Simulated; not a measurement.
SnS2 with Ta replacing Sn — gradients around a point defect

Defect: Ta replacing Sn, cell charge +1, 54 atoms; a supercell of SnS2 (CdI2 type, P-3m1) built from a structure deposited in the COD, with the ions relaxed around the defect (PBE).

Space group P-3m1 (No. 164); a = 10.9170, c = 11.7360 Å, γ = 120.00°.

```
site  Wyckoff  site symmetry       x       y       z
  Ta       1a           -3m.  0.0000  0.0000  0.0000
 Sn2       1b           -3m.  0.0000  0.0000  0.5000
 Sn3       6g            .2.  0.0000  0.3337  0.0000
 Sn4       6h            .2.  0.0000  0.3330  0.5000
Sn11       2d            3m.  0.3333  0.6667  0.0032
Sn12       2d            3m.  0.3333  0.6667  0.4998
 S19       6i            .m.  0.1058  0.2116  0.1248
 S20       6i            .m.  0.1110  0.2220  0.6270
 S21       6i            .m.  0.1105  0.5552  0.1280
 S22       6i            .m.  0.1111  0.5556  0.6268
 S25       6i            .m.  0.4424  0.2212  0.1255
 S26       6i            .m.  0.4443  0.2221  0.6267
```

One atom of each set is listed.

The numbers come from a DFT calculation (PBE, plane waves and PAW, scalar-relativistic, 420 eV cutoff, Γ-centred 2×2×2 k-points, Fermi–Dirac smearing 0.01 eV, cell charge +1).

C_Q = eQV_zz/h, which is 24.18 MHz for Q = 1 b and V_zz = 10²¹ V/m²; η = (V_xx − V_yy)/V_zz.

Moments used: Q(181Ta) = 3170 mb; Q(33S) = -69.40 mb. A dash for C_Q marks nuclei without such a moment.

The last gradient column comes from a run on the pure host: its own cell of 3 atoms at the same lattice, PBE, 10×10×6 k-points, ions relaxed with PBE. Small differences can come from the two k-meshes. Its pressure is 3 GPa.

**Question.** List the sites by distance from the defect with their parameters.

**Answer.** The run is not spin-polarised.

| site | atoms alike | distance (Å) | V_zz (10²¹ V/m²) | η | C_Q (MHz) | V_zz (η) in the pure host |
| --- | --- | --- | --- | --- | --- | --- |
| Ta | 1 | 0.00 | -2.04 | 0.00 | -156 | Sn 0.58 (0.00) |
| S19 | 6 | 2.48 | -6.70 | 0.23 | 11.2 | -3.86 (0.00) |
| Sn3 | 6 | 3.64 | 2.61 | 0.95 | – | 0.58 (0.00) |
| S25 | 6 | 4.43 | -4.70 | 0.07 | 7.89 | -3.86 (0.00) |
| S20 | 6 | 4.86 | -3.51 | 0.02 | 5.89 | -3.86 (0.00) |
| S21 | 6 | 5.76 | -4.18 | 0.11 | 7.02 | -3.86 (0.00) |
| Sn2 | 1 | 5.87 | 0.62 | 0.00 | – | 0.58 (0.00) |
| S26 | 6 | 6.07 | -3.64 | 0.01 | 6.10 | -3.86 (0.00) |
| Sn11 | 2 | 6.30 | 1.15 | 0.00 | – | 0.58 (0.00) |
| Sn4 | 6 | 6.90 | 0.66 | 0.42 | – | 0.58 (0.00) |
| S22 | 6 | 7.08 | -3.34 | 0.02 | 5.60 | -3.86 (0.00) |
| Sn12 | 2 | 8.61 | 0.63 | 0.00 | – | 0.58 (0.00) |

Against the pure host, among the host's own atoms, the gradient tensor moves most on S19 at 2.48 Å, by 5.86 along its most changed direction (V_zz from -3.86 to -6.70); on Sn12, the farthest listed (8.61 Å), it moves by 0.05. On Sn3 the largest value lies along another axis than in the host, so the two V_zz can't be compared directly.

The impurity has 6 S at 2.48 Å.

The defect repeats with the cell of 54 atoms, so it feels its images. S21, Sn2, Sn11, Sn4, S22 and Sn12 lie about as near to a second image as to the first, so V_zz and η there (zeros too) aren't those beside a lone defect. The relaxation keeps the site symmetry -3m of the start, so the impurity can't leave its site; a start off the site could end lower. A uniform background compensates the cell's charge. Without spin–orbit coupling the gradients at and beside Ta can be off by some per cent, at some sites by more. With these PAW files V_zz is typically within 2 to 3 % of all-electron values, but misses above 10 % occur on Ta. With a gap of 0.6 eV on this mesh, small gradients can still move by 0.1 × 10²¹ V/m² or more as the k-mesh gets denser. Where η is near 1 the sign of V_zz means little.

Cost: of two timed runs behind this (inputs of 3 to 54 atoms), the shorter needed 12 s of wall time and the longer 3.1 min, on 1 to 4 threads of Arm Neoverse V1 or Arm Neoverse V2. Launch command of the longer: `dft run input.yaml --threads 4 --pin off --max-ram 8192MiB --backend cpu --events-out ev --progress --plain --runs-dir out`. The machines were shared, so the times are rough. The program was a development build.
